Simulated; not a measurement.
# OsO₂ from LDA upwards

The starting cell is an entry of the Crystallography Open Database (1971):

```
Os O
1.0
     4.50030    0.00000    0.00000
     0.00000    4.50030    0.00000
     0.00000    0.00000    3.18390
Os O
2 4
Direct
  0.00000 0.00000 0.00000
  0.50000 0.50000 0.50000
  0.30810 0.30810 0.00000
  0.19190 0.80810 0.50000
  0.69190 0.69190 0.00000
  0.80810 0.19190 0.50000
```

Atoms and cell were relaxed at zero pressure with plane-wave PAW DFT (one set of PAW datasets, made under PBE, for all functionals; 420 eV; 7×7×10 Γ-centred mesh, fermi-dirac occupations of width 0.100 eV; no spin polarisation, no spin-orbit coupling, no dispersion correction), keeping the symmetry (P4_2/mnm, No. 136).

Question: How do the functionals compare with each other and with the entry?

Answer: The relaxed conventional cells:

```json
{"functional": "LDA", "a (Å)": "4.423", "c (Å)": "3.160", "volume (Å³/atom)": "10.30", "formation energy (eV/atom)": "-1.266"}
{"functional": "PBEsol", "a (Å)": "4.459", "c (Å)": "3.178", "volume (Å³/atom)": "10.53", "formation energy (eV/atom)": "-0.976"}
{"functional": "PBE", "a (Å)": "4.514", "c (Å)": "3.202", "volume (Å³/atom)": "10.87", "formation energy (eV/atom)": "-0.890"}
{"functional": "the entry", "a (Å)": "4.500", "c (Å)": "3.184", "volume (Å³/atom)": "10.75", "formation energy (eV/atom)": "–"}
```

LDA gives the smallest volume and PBE the largest, 5.5 % more, the usual order, since LDA overbinds and PBE's gradient terms loosen the lattice. Against the entry's volume: LDA -4.1 %, PBEsol -2.0 %, PBE +1.2 %; PBE comes nearest. The formation energies span 0.38 eV an atom, lowest under LDA.

Caveats: each relaxation keeps the start's symmetry, so a distorted cell may lie lower; computed cells are at 0 K with fixed nuclei, while the entry holds thermal expansion, often some tenths of a per cent in volume and more in soft crystals; no spin-orbit coupling, which moves formation energies of heavy elements; formation energies are at zero smearing against the elements' usual phases under the same functional, gases as free molecules, uncorrected; no spin was allowed, so a state with moments may lie lower.

Timing: 4 timed runs behind this (inputs of 6 atoms) needed 13 to 30 s of wall time each, on 2 threads of Intel Xeon Platinum 8488C (Sapphire Rapids). Launch command: `dft run input.yaml --threads 2 --pin off --max-ram 5632MiB --backend cpu --events-out ev --progress --plain --runs-dir out`. The hosts were shared, so the times are rough. The program was a development build.
